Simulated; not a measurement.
## Symmetry broken, then relaxed in GaN

Theory: DFT PBE, scalar-relativistic, plane waves, PAW. Cutoff 420 eV, Γ-centred 4×4×4 k-points, Gaussian smearing of 0.05 eV. No spin polarisation. Energies are free energies at this smearing, counted from the undisturbed cell; pressure is positive in compression.

The undisturbed cell (relaxed at this level; this zinc-blende form isn't the usual structure):

```xyz
16
Lattice="-4.5485 -4.5485 0.0000 0.0000 -4.5485 4.5485 -4.5485 0.0000 4.5485" Properties=species:S:1:pos:R:3 pbc="T T T"
Ga   -2.2742   -4.5485    2.2742
Ga    0.0000   -2.2742    2.2742
Ga   -2.2742   -2.2742    0.0000
Ga    0.0000    0.0000    0.0000
Ga   -4.5485   -4.5485    4.5485
Ga   -2.2742   -2.2742    4.5485
Ga   -4.5485   -2.2742    2.2742
Ga   -2.2742    0.0000    2.2742
N    -3.4114   -3.4114    3.4114
N    -5.6856   -5.6856    3.4114
N    -3.4114   -5.6856    5.6856
N    -5.6856   -7.9598    5.6856
N    -5.6856   -3.4114    5.6856
N    -7.9598   -5.6856    5.6856
N    -5.6856   -5.6856    7.9598
N    -7.9598   -7.9598    7.9598
```

The atoms are displaced (Å, in the unstrained cell):

```
atom ux uy uz
 Ga1  -0.072   0.235   0.078
 Ga2  -0.335  -0.102   0.020
 Ga3  -0.107   0.043  -0.065
 Ga4   0.116  -0.339  -0.038
 Ga5  -0.212  -0.052  -0.143
 Ga6  -0.069   0.045   0.199
 Ga7   0.491   0.012  -0.167
 Ga8  -0.080  -0.095  -0.213
  N9  -0.118   0.119   0.093
 N10   0.365  -0.122  -0.417
 N11  -0.010  -0.266   0.232
 N12  -0.144   0.286   0.012
 N13   0.295   0.011  -0.061
 N14  -0.223   0.154   0.223
 N15   0.169   0.057   0.166
 N16  -0.065   0.013   0.082
```

The cell is strained by (0.0824, -0.0900, 0.0367, -0.0646, -0.0963, -0.1793) (xx, yy, zz, yz, xz, xy; engineering shear). Cell and atoms are then relaxed.

Question: Does the relaxation return to the undisturbed structure?

Answer: Yes (up to a choice of domain or origin): same space group and volume, and an energy 0.0 meV/atom from it. The disturbance itself cost 1905.6 meV/atom. The final space group reads F-43m (tolerance 0.05 Å) and the volume changes by -0.02 %.

Final structure:

```
Ga N
1.0
    -4.54863   -4.54611    0.00035
     0.00027   -4.54645    4.54940
    -4.54914    0.00005    4.54931
Ga N
8 8
Cartesian
  -2.2742 -4.5463 2.2749
  -4.5485 -6.8193 2.2751
  -2.2743 -2.2730 0.0002
  -4.5486 -4.5461 0.0004
  -4.5487 -4.5462 4.5496
  -6.8230 -6.8193 4.5497
  -4.5489 -2.2730 2.2749
  -6.8232 -4.5461 2.2750
  -3.4116 -3.4097 3.4121
  -5.6859 -5.6828 3.4123
  -3.4115 -5.6829 5.6868
  -5.6858 -7.9560 5.6870
  -5.6861 -3.4097 5.6868
  -7.9605 -5.6827 5.6869
  -5.6860 -5.6829 7.9615
  -7.9603 -7.9560 7.9616
```

The relaxation, step by step (energy from the first step; small jumps at an unchanged geometry come where the plane waves are selected anew for the new cell):

| step | ΔE (meV/atom) | largest force component (eV/Å) | pressure (GPa) |
| --- | --- | --- | --- |
| 1 | 0.0 | 35.301 | 53.96 |
| 2 | -1092.4 | 12.122 | 18.68 |
| 3 | -1547.2 | 5.815 | 5.47 |
| 4 | -1797.0 | 3.736 | 4.33 |
| 5 | -1893.3 | 0.291 | -0.26 |
| 6 | -1894.4 | 0.011 | 0.17 |
| 7 | -1894.4 | 0.001 | 0.01 |
| 8 | -1904.5 | 0.014 | 0.95 |
| 9 | -1905.4 | 0.003 | 0.06 |
| 10 | -1905.4 | 0.000 | 0.00 |
| 11 | -1905.6 | 0.000 | 0.03 |

Frames along the relaxation (Å, eV/Å):

```xyz
16
Lattice="-4.516 -3.731 0.366 0.189 -4.286 4.862 -5.143 0.261 4.935" Properties=species:S:1:pos:R:3:forces:R:3 pbc="T T T" step=1
Ga   -2.267   -3.791    2.691    1.395   -1.726    1.147
Ga   -0.260   -2.206    2.471   18.080  -13.007   -3.558
Ga   -2.374   -1.815    0.119    4.667    2.432    0.844
Ga    0.158   -0.318   -0.035   10.725    7.427    8.261
Ga   -4.953   -3.902    4.945    0.588    1.468    1.093
Ga   -2.566   -1.972    5.107   -0.540    1.239    0.938
Ga   -4.291   -1.763    2.453  -28.804  -29.232   30.652
Ga   -2.639    0.058    2.253    7.360    9.202    3.958
N    -3.694   -2.793    3.910    1.189   -0.574   -0.209
N    -5.383   -4.905    3.548  -15.640   20.588   15.401
N    -3.455   -5.301    6.492   20.147   23.121  -35.301
N    -5.897   -6.645    6.435    0.955   -1.795    1.660
N    -5.801   -2.793    6.200   -6.086   -9.122  -10.934
N    -8.646   -4.491    6.699    2.802   -0.752   -0.991
N    -5.859   -4.890    8.872  -14.832   -5.949   -9.748
N    -8.362   -6.772    8.981   -2.006   -3.320   -3.213
16
Lattice="-4.631 -4.169 0.203 -0.009 -4.338 4.797 -4.933 0.092 4.917" Properties=species:S:1:pos:R:3:forces:R:3 pbc="T T T" step=3
Ga   -2.332   -4.218    2.620    0.823    0.028    0.278
Ga   -0.238   -2.175    2.363    4.779   -1.461   -1.207
Ga   -2.364   -2.074   -0.037    0.948    0.320    1.522
Ga    0.092   -0.168   -0.071    0.986    2.516    0.928
Ga   -4.947   -4.171    4.862    2.006   -0.311    0.202
Ga   -2.553   -2.091    5.050   -0.002    1.005   -0.874
Ga   -4.455   -2.096    2.375   -5.566   -3.571    3.712
Ga   -2.477    0.087    2.337    1.123    0.975    2.099
N    -3.649   -3.066    3.824    0.603   -0.693   -0.353
N    -5.694   -5.334    3.659   -4.669    2.660    2.971
N    -3.526   -5.439    6.245    2.725    2.986   -5.815
N    -6.034   -7.240    6.300    1.669   -0.903    0.364
N    -5.914   -3.242    6.125   -3.013   -0.064   -0.299
N    -8.445   -5.051    6.403    0.216   -1.523   -0.480
N    -6.080   -5.221    8.679   -2.119   -1.090   -1.737
N    -8.395   -7.408    8.688   -0.509   -0.874   -1.310
16
Lattice="-4.549 -4.497 0.010 0.008 -4.510 4.567 -4.564 0.003 4.564" Properties=species:S:1:pos:R:3:forces:R:3 pbc="T T T" step=5
Ga   -2.267   -4.504    2.293   -0.083   -0.079   -0.049
Ga    0.012   -2.242    2.285   -0.100   -0.167   -0.051
Ga   -2.272   -2.248    0.017   -0.017   -0.016   -0.134
Ga   -0.004    0.005   -0.007    0.072   -0.084    0.052
Ga   -4.544   -4.497    4.576   -0.208   -0.048   -0.035
Ga   -2.281   -2.253    4.562    0.029   -0.102    0.026
Ga   -4.555   -2.242    2.271   -0.111   -0.189    0.291
Ga   -2.279    0.004    2.296   -0.010   -0.028   -0.189
N    -3.417   -3.382    3.424   -0.021    0.089    0.013
N    -5.693   -5.633    3.428    0.124    0.176    0.155
N    -3.418   -5.639    5.718    0.208    0.250   -0.110
N    -5.682   -7.884    5.714   -0.131    0.018   -0.014
N    -5.706   -3.373    5.718    0.230   -0.017   -0.073
N    -7.971   -5.627    5.708    0.027    0.150    0.010
N    -5.692   -5.634    7.992   -0.016   -0.012    0.005
N    -7.966   -7.876    7.993    0.007    0.057    0.103
16
Lattice="-4.543 -4.483 0.016 0.011 -4.505 4.574 -4.566 0.005 4.570" Properties=species:S:1:pos:R:3:forces:R:3 pbc="T T T" step=7
Ga   -2.265   -4.494    2.296    0.000   -0.001    0.001
Ga    0.006   -2.252    2.288    0.000   -0.001    0.001
Ga   -2.271   -2.241    0.010    0.000   -0.001    0.001
Ga    0.001    0.001    0.002    0.000   -0.001    0.001
Ga   -4.549   -4.491    4.581   -0.001   -0.001    0.001
Ga   -2.277   -2.250    4.573    0.000   -0.001    0.001
Ga   -4.554   -2.238    2.295    0.000   -0.001    0.001
Ga   -2.282    0.003    2.287    0.000   -0.001    0.001
N    -3.413   -3.369    3.433    0.000    0.001   -0.001
N    -5.685   -5.611    3.441    0.000    0.001   -0.001
N    -3.408   -5.622    5.720    0.000    0.001   -0.001
N    -5.679   -7.864    5.728    0.000    0.001   -0.001
N    -5.696   -3.367    5.718    0.000    0.001   -0.001
N    -7.968   -5.608    5.726    0.000    0.001   -0.001
N    -5.691   -5.620    8.005    0.000    0.001   -0.001
N    -7.962   -7.861    8.013    0.000    0.001   -0.001
16
Lattice="-4.549 -4.540 0.001 0.001 -4.541 4.552 -4.551 0.000 4.552" Properties=species:S:1:pos:R:3:forces:R:3 pbc="T T T" step=9
Ga   -2.274   -4.540    2.277    0.001   -0.002    0.000
Ga    0.001   -2.271    2.276    0.000    0.000   -0.001
Ga   -2.275   -2.270    0.001    0.000    0.000   -0.002
Ga    0.000    0.000    0.000   -0.001    0.001    0.000
Ga   -4.550   -4.540    4.553    0.000   -0.001   -0.001
Ga   -2.275   -2.270    4.552    0.001    0.001   -0.001
Ga   -4.550   -2.270    2.277   -0.001   -0.001   -0.001
Ga   -2.276    0.000    2.276    0.000    0.000   -0.001
N    -3.412   -3.405    3.414    0.001    0.000    0.001
N    -5.687   -5.675    3.415   -0.001   -0.001    0.003
N    -3.412   -5.676    5.691    0.000    0.001    0.001
N    -5.687   -7.946    5.691    0.001    0.000    0.001
N    -5.688   -3.405    5.690   -0.001   -0.001    0.001
N    -7.963   -5.675    5.691    0.001    0.000    0.000
N    -5.688   -5.676    7.967   -0.001    0.001    0.000
N    -7.962   -7.945    7.967    0.001   -0.001    0.001
16
Lattice="-4.549 -4.546 0.000 0.000 -4.546 4.549 -4.549 0.000 4.549" Properties=species:S:1:pos:R:3:forces:R:3 pbc="T T T" step=11
Ga   -2.274   -4.546    2.275    0.000    0.000    0.000
Ga    0.000   -2.273    2.275    0.000    0.000    0.000
Ga   -2.274   -2.273    0.000    0.000    0.000    0.000
Ga    0.000    0.000    0.000    0.000    0.000    0.000
Ga   -4.549   -4.546    4.550    0.000    0.000    0.000
Ga   -2.274   -2.273    4.549    0.000    0.000    0.000
Ga   -4.549   -2.273    2.275    0.000    0.000    0.000
Ga   -2.275    0.000    2.275    0.000    0.000    0.000
N    -3.412   -3.410    3.412    0.000    0.000    0.000
N    -5.686   -5.683    3.412    0.000    0.000    0.000
N    -3.411   -5.683    5.687    0.000    0.000    0.000
N    -5.686   -7.956    5.687    0.000    0.000    0.000
N    -5.686   -3.410    5.687    0.000    0.000    0.000
N    -7.960   -5.683    5.687    0.000    0.000    0.000
N    -5.686   -5.683    7.961    0.000    0.000    0.000
N    -7.960   -7.956    7.962    0.000    0.000    0.000
```

Cost: 3 runs of about 7.6 core-minutes in all, on Intel Xeon 6975P-C (Granite Rapids) (shared hosts).